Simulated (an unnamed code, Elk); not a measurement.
**BeS: functional and spin–orbit coupling in an all-electron code**

```yaml
crystal:
  lattice:
    - [0.00000, 2.42500, 2.42500]
    - [2.42500, 0.00000, 2.42500]
    - [2.42500, 2.42500, 0.00000]
  atoms:
    - { symbol: Be, position: [0.00000, 0.00000, 0.00000] }
    - { symbol: S, position: [0.75000, 0.75000, 0.75000] }
```

Atoms are numbered in the order listed.

The cell is COD entry 9008836, as deposited and not checked against the literature; nothing was relaxed. It is an old determination, and later ones may differ.

All numbers below come from Elk 11.2.3 with local patches, DFT, PBE, all-electron APW+lo, Dirac cores, scalar-relativistic bands.

The runs use a Γ-centred 9×9×9 k mesh, Fermi–Dirac smearing of 0.0272 eV, R·Kmax = 8 on the mean sphere radius, lmax = 10, no spin polarisation; Elk's stock basis has no local orbital for empty d or f shells, so empty levels can lie too high; the unnamed code's LAPW agrees with Elk's plain run of this crystal within 0.15 eV in the gap (where the two part, Elk's levels and gaps are left out).

Sphere radii are held at Be 1.63, S 2.00 bohr in all runs.

| run | gap on the k mesh (eV) | sphere charge Be1 (e) | sphere charge S2 (e) |
| --- | --- | --- | --- |
| base (PBE) | 3.22 | 2.599 | 14.029 |
| spin-orbit coupling on | 3.19 | 2.599 | 14.029 |
| TB-mBJ exchange potential | ? | ? | 14.094 |
| functional AM05 | 3.11 | 2.597 | 14.016 |
| functional PBEsol | ? | 2.597 | 14.012 |

(1) What belongs in the row "TB-mBJ exchange potential", column "sphere charge Be1 (e)"?

(2) Fill in "gap on the k mesh (eV)" for the row "TB-mBJ exchange potential".

(3) What belongs in the row "functional PBEsol", column "gap on the k mesh (eV)"?

Answers

(1) 2.544.

(2) 4.26.

(3) 3.04.

Wall times with 2 atoms in the input: unnamed code, 6 s, on one thread of Arm Neoverse N1 or Intel Xeon 6975P-C (Granite Rapids), where recorded. Each time covers all that its run computed. Some hosts were shared, so the times are rough. The unnamed code was a development build.
